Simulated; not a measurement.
# Te2W: biaxial strain in the a-b plane, part 3 of 4

Aim: apply biaxial strain in the a-b plane to Te2W from -3 to +3 %, where the length and tilt of c and the atoms relax, and follow energy, stress and any gap.

DFT PBE+D3(BJ), scalar-relativistic, plane waves, PAW.

## (7) The same system, input altered

input.yaml

```yaml
crystal:
  lattice:
    - [3.4391499499, 0.0, 0.0]
    - [-1.7195749749, 2.978391224, 0.0]
    - [0.0, 0.0, 7.7174790527]
  atoms:
    - { symbol: Te, position: [0.3333333333, 0.6666666667, 0.7599924301] }
    - { symbol: Te, position: [0.3333333333, 0.6666666667, 0.2400075699] }
    - { symbol: W, position: [0.0, 0.0, 0.0] }
basis:
  ecutwfc: 420
kpoints:
  mp_grid: { grid: [12, 12, 2] }
hamiltonian:
  xc: pbe
  dispersion: d3bj
scf:
  occupations: { method: gaussian, width: 0.02 }
  convergence: { dr2_threshold: 1.0e-11 }
output:
  forces: true
  eigenvalues: true
  stress: true
```

Started as:

```console
dft run input.yaml --threads 1 --pin off --max-ram 2560MiB --backend cpu --events-out ev --progress --plain --runs-dir out
```

The program printed, cut to the lines that bear on the results:

```text
Warning: RAYON_NUM_THREADS=1 ignored (pool sized by the plan → 1); use --threads N
[...]
Pseudopotentials: kind: paw
Pseudopotential: Te, paw, valence charge 16, recommended cutoff 420 eV (normal), Te.paw
Pseudopotential: W, paw, valence charge 14, recommended cutoff 420 eV (normal), W.paw
Functional definition: PBE
[...]
Crystal: 3 atoms, lattice volume = 79.051 Å³
[...]
E sigma→0 (E₀):  -24346.305869 eV
Fermi energy:    12.487375 eV
[...]
--- Forces (eV/Å), atoms counted from 1 ---
  atom   1  Te    -0.00000000     0.00000000    -0.00113919
  atom   2  Te    -0.00000000    -0.00000000     0.00113919
  atom   3  W      0.00000000     0.00000000    -0.00000000
[...]
--- Stress (GPa, compression-positive) ---
        2.597918       0.000000       0.000000
        0.000000       2.597918      -0.000000
        0.000000      -0.000000      -0.000465
  P = ⅓ Tr σ = 1.7318 GPa (17.318 kbar)
--- Band table (eV; the first three rows and the last of 38) ---
[...]
```

Wall time 7.3 s (1 thread of Intel Xeon Platinum 8259CL at 2.50GHz (Skylake/Cascade Lake), shared host); peak memory 0.41 GiB.

## (8) Checking the result

The program finished normally. That alone doesn't make the input a sound one.

The shortest distance in the input is 2.72 Å, between atoms 2 (Te) and 3 (W).


| run | ending | energy change | pressure (GPa) | gap (eV) | force (eV/Å) | cycles | time |
| --- | --- | --- | --- | --- | --- | --- | --- |
| step 6 | converged | 0 | 1.7 | 0.90 | 0.00 | - | 5 min |
| altered | converged | 0.0 meV/atom | 1.7 | 0.90 | 0.00 | 11 | 7.3 s |

Same state: the changed convergence setting leaves the energy within 0.5 meV/atom.

## (9) The gap over the whole zone at -2.0 %

input.yaml

```yaml
crystal:
  lattice:
    - [3.4391499499, 0.0, 0.0]
    - [-1.7195749749, 2.978391224, 0.0]
    - [0.0, 0.0, 7.7174790527]
  atoms:
    - { symbol: Te, position: [0.3333333333, 0.6666666667, 0.7599924301] }
    - { symbol: Te, position: [0.3333333333, 0.6666666667, 0.2400075699] }
    - { symbol: W, position: [0.0, 0.0, 0.0] }
basis:
  ecutwfc: 420
kpoints:
  mp_grid: { grid: [12, 12, 2] }
  band_path: { path: [VBM, CBM], npoints: 2 }
hamiltonian:
  xc: pbe
  dispersion: d3bj
scf:
  occupations: { method: gaussian, width: 0.02 }
output:
  forces: true
  stress: true
  eigenvalues: true
checkpoint:
  read: start.run
  write: ck
  compress: false
  write_wavefunctions: false
  write_every: 100000
```

Started as:

```console
dft run input.yaml --threads 1 --pin off --max-ram 2560MiB --backend cpu --events-out ev --progress --plain --runs-dir out
```

The program printed, cut to the lines that bear on the results:

```text
Warning: RAYON_NUM_THREADS=1 ignored (pool sized by the plan → 1); use --threads N
[...]
[... 4 set-up lines as earlier in the session ...]
[...]
Crystal: 3 atoms, lattice volume = 79.051 Å³
[...]
E sigma→0 (E₀):  -24346.305869 eV
Fermi energy:    12.487374 eV
[...]
--- Forces (eV/Å), atoms counted from 1 ---
  atom   1  Te    -0.00000000     0.00000000    -0.00113800
  atom   2  Te    -0.00000000     0.00000000     0.00113800
  atom   3  W      0.00000000     0.00000000    -0.00000000
[...]
--- Stress (GPa, compression-positive) ---
        2.597912       0.000000       0.000000
        0.000000       2.597912      -0.000000
        0.000000      -0.000000      -0.000469
  P = ⅓ Tr σ = 1.7318 GPa (17.318 kbar)
--- Band table (eV; the first three rows and the last of 38) ---
[...]
```

Run time: 15 s. Hardware: 1 thread of Intel Xeon Platinum 8259CL at 2.50GHz (Skylake/Cascade Lake), shared host; peak memory 0.42 GiB.

The edges found: valence top at (0.333, 0.333, 0.500), conduction bottom at (0.190, 0.190, 0.000), gap 0.818 eV.

## (10) At +2.0 %

input.yaml

```yaml
crystal:
  lattice:
    - [3.5795234172, 0.0, 0.0]
    - [-1.7897617086, 3.0999582127, 0.0]
    - [0.0, 0.0, 17.1422228962]
  atoms:
    - { symbol: Te, position: [0.3333333333, 0.6666666667, 0.8948511391] }
    - { symbol: Te, position: [0.3333333333, 0.6666666667, 0.1051488609] }
    - { symbol: W, position: [0.0, 0.0, 0.0] }
basis:
  ecutwfc: 420
kpoints:
  mp_grid: { grid: [12, 12, 2] }
hamiltonian:
  xc: pbe
  dispersion: d3bj
scf:
  occupations: { method: gaussian, width: 0.02 }
output:
  forces: true
  stress: true
  eigenvalues: true
  write_density: true
  write_potential: true
  elf: true
  volumetric_format: npy
relax:
  adjacent_minimum: "off"
  f_tol: 0.008
  max_steps: 40
  cell: { stress_tol: 0.015, fix: [a, b, gamma] }
```

Started as:

```console
dft run input.yaml --threads 1 --pin off --max-ram 2560MiB --backend cpu --events-out ev --progress --plain --runs-dir out
```

The program printed:

```text
Warning: RAYON_NUM_THREADS=1 ignored (pool sized by the plan → 1); use --threads N
[... 9 set-up lines as earlier in the session ...]
Crystal: 3 atoms, lattice volume = 190.216 Å³
Basis set: ecut = 420 eV, 3663 PW (Γ), exchange–correlation on 48×48×240 points (8 copies of the dense FFT grid, shifted against one another)
Bands: 28, of which v1, the nominal top of the filled ones, is band 23 counted from 1 (22 counted from 0)
[... 1 set-up line as earlier in the session ...]
Space group: P-6m2 (ITA 187), of the structure as read, at distance tolerance 5.8e-5 Å
k-points: 38 of 288 (time reversal used)
[... 8 set-up lines as earlier in the session ...]
SCF iter   1: F=—  HF=-24346.053545 eV  |F-HF|=—  |Δ(HF+E_count)|=         —  Δρ=2.80e-3  dr2=6.82e-3  ethr=1.77e-3  ⟨swp⟩=10.0  Hψ=5571  notcnv=0
preconditioner: auto → Resta (q_TF=auto, 2.153 Å⁻¹)  ε∞=3.4  [insulator: Δε(μ)=1.009 eV  Ē_g=7.436 eV  σ=0.020 eV  W_gap=1.00  n_scr=28 (ndim 8)  ℏωp=11.4 eV  f_vac=0.574  D(μ)=0.00/eV (n_scr^D=0)  ε∞_Penn≈3.4  vacuum switching on, ρ_ref=4.0e-3 e/Å³]
SCF iter   2: F=—  HF=-24346.058617 eV  |F-HF|=—  |Δ(HF+E_count)|=   5.07e-3  Δρ=1.52e-3  dr2=2.13e-3  ethr=1.48e-5  ⟨swp⟩=2.3  Hψ=2374  notcnv=0  defer=38
SCF iter   3: F=—  HF=-24346.061259 eV  |F-HF|=—  |Δ(HF+E_count)|=   2.64e-3  Δρ=2.59e-4  dr2=4.68e-4  ethr=4.62e-6  ⟨swp⟩=2.0  Hψ=1498  notcnv=0  defer=38
SCF iter   4: F=—  HF=-24346.061237 eV  |F-HF|=—  |Δ(HF+E_count)|=   2.13e-5  Δρ=1.65e-4  dr2=1.47e-4  ethr=1.02e-6  ⟨swp⟩=2.0  Hψ=1275  notcnv=0  defer=38
SCF iter   5: F=—  HF=-24346.061227 eV  |F-HF|=—  |Δ(HF+E_count)|=   1.05e-5  Δρ=4.80e-5  dr2=8.46e-6  ethr=3.19e-7  ⟨swp⟩=2.0  Hψ=1170  notcnv=0  defer=38
SCF iter   6: F=—  HF=-24346.061271 eV  |F-HF|=—  |Δ(HF+E_count)|=   4.41e-5  Δρ=1.56e-5  dr2=1.00e-6  ethr=1.84e-8  ⟨swp⟩=2.0  Hψ=1364  notcnv=0  defer=38
SCF iter   7: F=—  HF=-24346.061271 eV  |F-HF|=—  |Δ(HF+E_count)|=   4.31e-7  Δρ=3.97e-6  dr2=1.05e-7  ethr=2.18e-9  ⟨swp⟩=2.0  Hψ=1301  notcnv=0  defer=38
SCF iter   8: F=-24346.061271 eV  HF=-24346.061271 eV  |F-HF|=1.82e-10  |Δ(HF+E_count)|=   1.12e-8  Δρ=5.39e-7  dr2=9.72e-10  ethr=2.17e-10  ⟨swp⟩=16.1  Hψ=7822  notcnv=0
SCF 1 converged in 8 iterations: F = -24346.061271 eV  dr2 = 9.72e-10
relax step   1: F+E_penalty+E_count = -24346.06127147 eV  Δ(F+E_penalty+E_count) = +0.000e0 eV  max|allowed force component| = 8.582e-2 eV/Å  Δτ_max = 0.0000 Å  P = -0.945 GPa  Ω = 190.216 Å³  fix = [a, b, gamma]  reactions: a -1.278, b -1.278 GPa  (8 SCF iters, dr2 threshold 1.00e-7 eV, accepted)
[... from here on, the SCF cycles and remarks between the steps are left out, and one step in 2 is shown ...]
relax step   2: F+E_penalty+E_count = -24346.05723146 eV  Δ(F+E_penalty+E_count) = +4.040e-3 eV  max|allowed force component| = 2.622e-1 eV/Å  Δτ_max = 0.0220 Å  P = -0.328 GPa  Ω = 190.045 Å³  energy of the carried Pulay correction = +1.455e-5 eV  fix = [a, b, gamma]  (6 SCF iters, dr2 threshold 3.00e-7 eV, rejected (line search))
relax step   4: F+E_penalty+E_count = -24346.06203336 eV  Δ(F+E_penalty+E_count) = -2.144e-4 eV  max|allowed force component| = 1.008e-3 eV/Å  Δτ_max = 0.0099 Å  P = -0.796 GPa  Ω = 188.983 Å³  energy of the carried Pulay correction = +1.049e-4 eV  fix = [a, b, gamma]  reactions: a -1.186, b -1.186 GPa  (7 SCF iters, dr2 threshold 1.28e-9 eV, accepted)
relax step   6: F+E_penalty+E_count = -24346.06356195 eV  Δ(F+E_penalty+E_count) = -1.503e-3 eV  max|allowed force component| = 8.641e-2 eV/Å  Δτ_max = 0.0875 Å  P = -0.678 GPa  Ω = 179.562 Å³  energy of the carried Pulay correction = +9.293e-4 eV  fix = [a, b, gamma]  reactions: a -1.145, b -1.145 GPa  (13 SCF iters, accepted)
relax step   8: F+E_penalty+E_count = -24346.06427169 eV  Δ(F+E_penalty+E_count) = -3.906e-4 eV  max|allowed force component| = 1.623e-3 eV/Å  Δτ_max = 0.0151 Å  P = -0.842 GPa  Ω = 178.671 Å³  energy of the carried Pulay correction = +1.009e-3 eV  fix = [a, b, gamma]  reactions: a -1.255, b -1.255 GPa  (7 SCF iters, dr2 threshold 1.24e-7 eV, accepted)
relax step  10: F+E_penalty+E_count = -24346.06657835 eV  Δ(F+E_penalty+E_count) = -3.935e-4 eV  max|allowed force component| = 1.896e-1 eV/Å  Δτ_max = 0.0995 Å  P = -0.548 GPa  Ω = 160.702 Å³  energy of the carried Pulay correction = +2.713e-3 eV  fix = [a, b, gamma]  (9 SCF iters, dr2 threshold 2.71e-7 eV, rejected (line search))
relax step  12: F+E_penalty+E_count = -24346.06890769 eV  Δ(F+E_penalty+E_count) = -1.375e-3 eV  max|allowed force component| = 4.401e-2 eV/Å  Δτ_max = 0.0591 Å  P = -0.854 GPa  Ω = 160.572 Å³  energy of the carried Pulay correction = +2.726e-3 eV  fix = [a, b, gamma]  reactions: a -1.341, b -1.341 GPa  (9 SCF iters, dr2 threshold 8.25e-8 eV, accepted)
relax step  13: F+E_penalty+E_count = -24346.07094690 eV  Δ(F+E_penalty+E_count) = -2.039e-3 eV  max|allowed force component| = 9.862e-2 eV/Å  Δτ_max = 0.0918 Å  P = -0.778 GPa  Ω = 153.605 Å³  energy of the carried Pulay correction = +3.435e-3 eV  fix = [a, b, gamma]  reactions: a -1.326, b -1.326 GPa  (7 SCF iters, dr2 threshold 1.21e-7 eV, accepted)
[... 14 lines left out ...]
Step cancelled. What follows is not a result of the run: it is the report of the last solve that finished, which converged after 7 SCF iterations.
Free energy (F): -24346.070947 eV
Harris-Foulkes:  -24346.070947 eV  (|F-HF|=1.96e-10)
Internal energy: -24346.070947 eV  (E = F + TS)
E sigma→0 (E₀):  -24346.070947 eV
Fermi energy:    4.327641 eV
--- Per-component energies (eV) ---
  E_band       = -1012.815644
  E_kinetic    = 811.947347
  E_local      = -17477.230088  (includes V_loc(G=0)·N_el)
  E_nonlocal   = -618.315130
  E_hartree    = 8802.234622
  E_xc         = -515.181842
  E_vxc        = -446.704857  (∫ρ·V_xc dr)
  E_paw        = -17888.486118  (= ΣΔE_a)
  E_vpaw       = -886.964096  (= ΣTr[D̂ρ^β])
  E_aug_tail   = -0.000162  (compensation charges beyond the density's cutoff)
  E_ewald      = 2540.101855
  E_disp       = -1.141431  (pairwise vdW)
  E_smearing   = -0.000000  (= −TS)
  E_closure    = 0.000000  (closes the sum)
  Σ components = -24346.070947   (vs F -24346.070947, Δ=0.00e0)
--- Forces (eV/Å), atoms counted from 1 ---
  atom   1  Te    -0.00000000     0.00000000    -0.09862187
  atom   2  Te     0.00000000     0.00000000     0.09862187
  atom   3  W     -0.00000000    -0.00000000     0.00000000
  max |Σ_I F_I| component: 9.95e-17 eV/Å
--- Stress (GPa, compression-positive) ---
       -1.343015       0.000000      -0.000000
        0.000000      -1.343015       0.000000
       -0.000000       0.000000       0.301764
  P = ⅓ Tr σ = -0.7948 GPa (-7.948 kbar)
--- Band table (eV; the first three rows and the last of 38) ---
[... 4 lines left out ...]
End of that report.
Error: SIGTERM received: cancelled by the caller after 8 completed SCF iterations
```

It took 4.4 min on 1 thread of Intel Xeon Platinum 8259CL at 2.50GHz (Skylake/Cascade Lake), shared host.

It was stopped at the time limit.

## (11) Strain -3.0 %

input.yaml

```yaml
crystal:
  lattice:
    - [3.404056583, 0.0, 0.0]
    - [-1.7020282915, 2.9479994768, 0.0]
    - [0.0, 0.0, 17.6627357371]
  atoms:
    - { symbol: Te, position: [0.3333333333, 0.6666666667, 0.7599924301] }
    - { symbol: Te, position: [0.3333333333, 0.6666666667, 0.2400075699] }
    - { symbol: W, position: [0.0, 0.0, 0.0] }
basis:
  ecutwfc: 420
kpoints:
  mp_grid: { grid: [12, 12, 2] }
hamiltonian:
  xc: pbe
  dispersion: d3bj
scf:
  occupations: { method: gaussian, width: 0.02 }
output:
  forces: true
  stress: true
  eigenvalues: true
relax:
  adjacent_minimum: "off"
  f_tol: 0.008
  max_steps: 40
  cell: { stress_tol: 0.015, fix: [a, b, gamma] }
```

Started as:

```console
dft run input.yaml --threads 1 --pin off --max-ram 2560MiB --backend cpu --events-out ev --progress --plain --runs-dir out
```

The program printed:

```text
Warning: RAYON_NUM_THREADS=1 ignored (pool sized by the plan → 1); use --threads N
[... 9 set-up lines as earlier in the session ...]
Crystal: 3 atoms, lattice volume = 177.248 Å³
Basis set: ecut = 420 eV, 3443 PW (Γ), exchange–correlation on 48×48×240 points (8 copies of the dense FFT grid, shifted against one another)
Bands: 28, of which v1, the nominal top of the filled ones, is band 23 counted from 1 (22 counted from 0)
[... 2 set-up lines as earlier in the session ...]
k-points: 38 of 288 (time reversal used)
[... 8 set-up lines as earlier in the session ...]
SCF iter   1: F=—  HF=-24338.386815 eV  |F-HF|=—  |Δ(HF+E_count)|=         —  Δρ=6.00e-3  dr2=5.60e-1  ethr=1.77e-3  ⟨swp⟩=7.6  Hψ=4719  notcnv=0
preconditioner: auto → LDOS  [insulator: Δε(μ)=0.047 eV  Ē_g=4.546 eV  σ=0.020 eV  W_gap=0.56  n_scr=30 (ndim 8)  ℏωp=11.8 eV  f_vac=0.301  D(μ)=10.26/eV (n_scr^D=96)  ε∞_Penn≈7.8  β→1.0]
SCF iter   2: F=—  HF=-24338.370498 eV  |F-HF|=—  |Δ(HF+E_count)|=   1.63e-2  Δρ=3.43e-3  dr2=2.25e-1  ethr=1.22e-3  ⟨swp⟩=2.0  Hψ=1486  notcnv=0  defer=12
SCF iter   3: F=—  HF=-24338.376763 eV  |F-HF|=—  |Δ(HF+E_count)|=   6.27e-3  Δρ=5.92e-3  dr2=6.38e-1  ethr=4.89e-4  ⟨swp⟩=2.2  Hψ=1383  notcnv=0  defer=18  recentre
SCF iter   4: F=—  HF=-24338.365305 eV  |F-HF|=—  |Δ(HF+E_count)|=   1.15e-2  Δρ=1.12e-3  dr2=1.31e-2  ethr=4.89e-4  ⟨swp⟩=2.1  Hψ=1456  notcnv=0  defer=10
SCF iter   5: F=—  HF=-24338.364835 eV  |F-HF|=—  |Δ(HF+E_count)|=   4.70e-4  Δρ=4.56e-4  dr2=4.08e-3  ethr=2.84e-5  ⟨swp⟩=1.1  Hψ=1116  notcnv=0  defer=21
SCF iter   6: F=—  HF=-24338.364724 eV  |F-HF|=—  |Δ(HF+E_count)|=   1.11e-4  Δρ=3.71e-4  dr2=1.90e-3  ethr=8.87e-6  ⟨swp⟩=1.0  Hψ=1043  notcnv=0  defer=21
SCF iter   7: F=—  HF=-24338.364709 eV  |F-HF|=—  |Δ(HF+E_count)|=   1.49e-5  Δρ=1.85e-4  dr2=7.42e-4  ethr=4.13e-6  ⟨swp⟩=1.0  Hψ=1042  notcnv=0  defer=21
SCF iter   8: F=—  HF=-24338.364698 eV  |F-HF|=—  |Δ(HF+E_count)|=   1.10e-5  Δρ=9.24e-5  dr2=1.86e-5  ethr=1.61e-6  ⟨swp⟩=1.0  Hψ=1043  notcnv=0  defer=21
SCF iter   9: F=—  HF=-24338.364628 eV  |F-HF|=—  |Δ(HF+E_count)|=   7.05e-5  Δρ=3.12e-5  dr2=1.55e-5  ethr=4.04e-8  ⟨swp⟩=2.2  Hψ=1258  notcnv=0  defer=21
SCF iter  10: F=—  HF=-24338.364628 eV  |F-HF|=—  |Δ(HF+E_count)|=   7.53e-8  Δρ=1.87e-5  dr2=6.59e-6  ethr=3.38e-8  ⟨swp⟩=1.0  Hψ=1042  notcnv=0  defer=21
SCF iter  11: F=—  HF=-24338.364628 eV  |F-HF|=—  |Δ(HF+E_count)|=   2.36e-7  Δρ=5.30e-6  dr2=5.86e-7  ethr=1.43e-8  ⟨swp⟩=1.0  Hψ=1042  notcnv=0  defer=21
iter 12 did not close the SCF: its close was put off until two iterations running show no level that it waits for move by more than its bar (scf_convergence_deferred on its scf_iter line)
SCF iter  12: F=-24338.364628 eV  HF=-24338.364628 eV  |F-HF|=4.99e-9  |Δ(HF+E_count)|=   7.46e-9  Δρ=6.96e-7  dr2=5.32e-9  ethr=2.17e-10  ⟨swp⟩=5.9  Hψ=3903  notcnv=0
iter 13 did not close the SCF: its close was put off until two iterations running show no level that it waits for move by more than its bar (scf_convergence_deferred on its scf_iter line)
SCF iter  13: F=-24338.364628 eV  HF=-24338.364628 eV  |F-HF|=1.28e-9  |Δ(HF+E_count)|=  3.64e-12  Δρ=3.46e-7  dr2=1.35e-9  ethr=1.16e-11  ⟨swp⟩=2.0  Hψ=2529  notcnv=0
SCF iter  14: F=-24338.364628 eV  HF=-24338.364628 eV  |F-HF|=1.13e-10  |Δ(HF+E_count)|=  4.73e-11  Δρ=1.07e-7  dr2=1.16e-10  ethr=2.94e-12  ⟨swp⟩=1.0  Hψ=2258  notcnv=0
SCF 1 converged in 14 iterations: F = -24338.364628 eV  dr2 = 1.16e-10
relax step   1: F+E_penalty+E_count = -24338.36462756 eV  Δ(F+E_penalty+E_count) = +0.000e0 eV  max|allowed force component| = 3.777e-1 eV/Å  Δτ_max = 0.0000 Å  P = -9.020 GPa  Ω = 177.248 Å³  fix = [a, b, gamma]  reactions: a -12.046, b -12.046 GPa  (14 SCF iters, dr2 threshold 1.00e-7 eV, accepted)
[... from here on, the SCF cycles and remarks between the steps are left out, and one step in 2 is shown ...]
relax step   2: F+E_penalty+E_count = -24338.69131027 eV  Δ(F+E_penalty+E_count) = -3.267e-1 eV  max|allowed force component| = 5.591e-1 eV/Å  Δτ_max = 0.1950 Å  P = -9.540 GPa  Ω = 170.752 Å³  energy of the carried Pulay correction = +5.295e-4 eV  fix = [a, b, gamma]  reactions: a -12.230, b -12.230 GPa  (7 SCF iters, dr2 threshold 3.00e-7 eV, accepted)
relax step   4: F+E_penalty+E_count = -24339.91162984 eV  Δ(F+E_penalty+E_count) = -7.698e-1 eV  max|allowed force component| = 1.435e0 eV/Å  Δτ_max = 0.1712 Å  P = -10.755 GPa  Ω = 155.248 Å³  energy of the carried Pulay correction = +1.906e-3 eV  fix = [a, b, gamma]  reactions: a -11.320, b -11.320 GPa  (9 SCF iters, dr2 threshold 3.00e-7 eV, accepted)
relax step   6: F+E_penalty+E_count = -24342.67036951 eV  Δ(F+E_penalty+E_count) = -1.568e0 eV  max|allowed force component| = 2.622e0 eV/Å  Δτ_max = 0.1950 Å  P = -11.024 GPa  Ω = 139.313 Å³  energy of the carried Pulay correction = +3.518e-3 eV  fix = [a, b, gamma]  reactions: a -8.683, b -8.683 GPa  (7 SCF iters, dr2 threshold 3.00e-7 eV, accepted)
relax step   8: F+E_penalty+E_count = -24345.77262837 eV  Δ(F+E_penalty+E_count) = -1.491e0 eV  max|allowed force component| = 1.746e0 eV/Å  Δτ_max = 0.1811 Å  P = -3.305 GPa  Ω = 121.988 Å³  energy of the carried Pulay correction = +5.556e-3 eV  fix = [a, b, gamma]  reactions: a -0.246, b -0.246 GPa  (9 SCF iters, dr2 threshold 3.00e-7 eV, accepted)
relax step  10: F+E_penalty+E_count = -24346.05921527 eV  Δ(F+E_penalty+E_count) = -1.424e-1 eV  max|allowed force component| = 1.087e-1 eV/Å  Δτ_max = 0.2000 Å  P = +1.751 GPa  Ω = 111.763 Å³  energy of the carried Pulay correction = +6.931e-3 eV  fix = [a, b, gamma]  reactions: a +3.079, b +3.079 GPa  (8 SCF iters, dr2 threshold 3.00e-7 eV, accepted)
relax step  12: F+E_penalty+E_count = -24346.09051472 eV  Δ(F+E_penalty+E_count) = -9.741e-3 eV  max|allowed force component| = 1.631e-1 eV/Å  Δτ_max = 0.0793 Å  P = +2.732 GPa  Ω = 101.223 Å³  energy of the carried Pulay correction = +8.515e-3 eV  fix = [a, b, gamma]  reactions: a +3.945, b +3.945 GPa  (7 SCF iters, dr2 threshold 1.57e-7 eV, accepted)
relax step  14: F+E_penalty+E_count = -24346.14846375 eV  Δ(F+E_penalty+E_count) = -3.031e-2 eV  max|allowed force component| = 6.287e-1 eV/Å  Δτ_max = 0.1993 Å  P = +4.561 GPa  Ω = 88.957 Å³  energy of the carried Pulay correction = +1.062e-2 eV  fix = [a, b, gamma]  reactions: a +5.488, b +5.488 GPa  (7 SCF iters, dr2 threshold 3.00e-7 eV, accepted)
[... 5 lines left out ...]
Step cancelled. What follows is not a result of the run: it is the report of the last solve that finished, which converged after 7 SCF iterations.
Free energy (F): -24346.148464 eV
Harris-Foulkes:  -24346.148463 eV  (|F-HF|=5.35e-7)
Internal energy: -24346.148464 eV  (E = F + TS)
E sigma→0 (E₀):  -24346.148464 eV
Fermi energy:    10.691613 eV
--- Per-component energies (eV) ---
  E_band       = -728.464918
  E_kinetic    = 817.688634
  E_local      = -6380.963250  (includes V_loc(G=0)·N_el)
  E_nonlocal   = -618.115700
  E_hartree    = 3395.071682
  E_xc         = -517.674803
  E_vxc        = -450.050834  (∫ρ·V_xc dr)
  E_paw        = -17888.742222  (= ΣΔE_a)
  E_vpaw       = -887.175654  (= ΣTr[D̂ρ^β])
  E_aug_tail   = -0.000086  (compensation charges beyond the density's cutoff)
  E_ewald      = -3152.025338
  E_disp       = -1.387382  (pairwise vdW)
  E_smearing   = -0.000000  (= −TS)
  E_closure    = 0.000000  (closes the sum)
  Σ components = -24346.148464   (vs F -24346.148464, Δ=0.00e0)
--- Forces (eV/Å), atoms counted from 1 ---
  atom   1  Te    -0.00000000    -0.00000000    -0.62868038
  atom   2  Te    -0.00000000    -0.00000000     0.62868038
  atom   3  W      0.00000000     0.00000000     0.00000000
  max |Σ_I F_I| component: 6.48e-17 eV/Å
--- Stress (GPa, compression-positive) ---
        5.458008       0.000000      -0.000000
        0.000000       5.458008      -0.000000
       -0.000000      -0.000000       2.679753
  P = ⅓ Tr σ = 4.5319 GPa (45.319 kbar)
--- Band table (eV; the first three rows and the last of 38) ---
[... 4 lines left out ...]
End of that report.
Error: SIGTERM received: cancelled by the caller after 1 completed SCF iterations
```

It took 3.5 min on 1 thread of Intel Xeon Platinum 8259CL at 2.50GHz (Skylake/Cascade Lake), shared host.

The run hit its time limit, so its numbers aren't used.

(Part 3 of 4 ends here.)
